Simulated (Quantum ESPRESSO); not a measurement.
Input of a Quantum ESPRESSO 7.5 run:

File pw.in:

```
&CONTROL
  calculation = 'scf'
  prefix = 'pwscf'
  outdir = './tmp'
  pseudo_dir = './pseudo'
  tprnfor = .true.
  tstress = .true.
  disk_io = 'low'
/
&SYSTEM
  ibrav = 0
  nat = 2
  ntyp = 2
  ecutwfc = 55
  ecutrho = 440
  nbnd = 16
  occupations = 'smearing'
  smearing = 'fd'
  degauss = 0.00367493
/
&ELECTRONS
  conv_thr = 4d-10
  electron_maxstep = 120
  mixing_beta = 0.5
/
ATOMIC_SPECIES
Os   190.2300 Os_pbe_v1.2.uspp.F.UPF
Si    28.0850 Si.pbe-n-rrkjus_psl.1.0.0.UPF
CELL_PARAMETERS angstrom
   2.9377890000    0.0000000000    0.0000000000
   0.0000000000    2.9377890000    0.0000000000
   0.0000000000    0.0000000000    2.9377890000
ATOMIC_POSITIONS crystal
Os     0.0000000000    0.0000000000    0.0000000000
Si     0.5000000000    0.5000000000    0.5000000000
K_POINTS automatic
9 9 9 0 0 0
```

File pp_density.in:

```
&INPUTPP
  prefix = 'pwscf'
  outdir = './tmp'
  filplot = 'density.dat'
  plot_num = 0
/
&PLOT
  nfile = 1
  filepp(1) = 'density.dat'
  iflag = 3
  output_format = 6
  fileout = 'density.cube'
/
```

The input pp_potential.in:

```
&INPUTPP
  prefix = 'pwscf'
  outdir = './tmp'
  filplot = 'potential.dat'
  plot_num = 11
/
&PLOT
  nfile = 1
  filepp(1) = 'potential.dat'
  iflag = 3
  output_format = 6
  fileout = 'potential.cube'
/
```

Potentials or basis: SSSP 1.3 efficiency PBE.

Run with:

```console
$ OMP_NUM_THREADS=1 pw.x -in pw.in > pw.out
$ OMP_NUM_THREADS=1 pp.x -in pp_density.in > pp_density.out
$ OMP_NUM_THREADS=1 pp.x -in pp_potential.in > pp_potential.out
```

(1) Estimate the pressure.

(2) Predict the band gap on the k mesh.

Answers

(1) 6.3 GPa.

(2) none (metal or under the smearing width).

Timing: a run of the PBE single point behind this (2 atoms in its input) took 33 s (wall time) on one thread of Intel Xeon Platinum 8375C (Ice Lake). The host was shared, so the time is rough.
